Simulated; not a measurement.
NaMnSe2 (P3m1); free moments.

```xyz
4
Lattice="4.0258 0.0000 0.0000 -2.0129 3.4864 0.0000 0.0000 0.0000 7.2341" Properties=species:S:1:pos:R:3 pbc="T T T"
Na    0.0000    0.0000    5.5911
Mn    0.0000    2.3243    2.4190
Se    0.0000    2.3243    0.1238
Se    2.0129    1.1621    3.4472
```

Geometry: a structure from the Materials Project; nothing is relaxed.

Functional, mesh and filling: PBE, 8×8×4 k mesh, Fermi–Dirac smearing of 0.05 eV. LAPW is all-electron LAPW. Site moments are integrated in spheres about the atoms. Start moments (μB): Mn2 3.7, Se3 -0.2.

The self-consistent cycle went as follows.

```csv
iteration,Harris–Foulkes energy less the last (meV),density residual (eV),M (μB),∫|m| (μB)
1,-176.159,1.3e+00,4.0000,4.2023
2,-114.649,9.6e-01,4.0000,4.2711
3,-47.426,4.1e-01,4.0000,4.3424
4,-2.552,1.1e-01,4.0001,4.4968
5,3.508,2.0e-02,4.0000,4.5543
6,1.758,1.0e-02,4.0000,4.5809
7,1.288,7.5e-03,4.0000,4.5850
8,-2.743,1.7e-02,4.0000,4.5996
9,0.490,4.4e-03,4.0000,4.5923
10,-0.048,4.8e-04,4.0000,4.6078
11,0.003,1.8e-04,4.0000,4.6092
12,0.007,2.2e-05,4.0000,4.6105
13,0.002,4.2e-06,4.0000,4.6115
14,0.000,1.5e-06,4.0000,4.6116
15,0.000,5.1e-07,4.0000,4.6118
16,0.000,1.8e-07,4.0000,4.6119
17,0.000,3.6e-08,4.0000,4.6119
```

Site moments (μB): Na1 0.01, Mn2 3.81, Se3 -0.19, Se4 0.00. Cell moment 4.00 μB.

The runs typed with the search for lower states off end where their start leads. These are results for the start and cell typed. The real compound can order otherwise, in a larger cell, or not at all, since semilocal functionals without spin fluctuations often overstate magnetism; near a collapse of the moment, mesh and smearing move it by tens of per cent.

The run behind this (4 atoms in its input) took 2.8 min on 2 threads of Arm Neoverse V2, with a peak memory of 0.84 GiB. Command: `dft run input.yaml --threads 2 --pin off --max-ram 6144MiB --backend cpu --events-out ev --progress --plain --runs-dir out`. The host was shared with other jobs. The program was a development build.
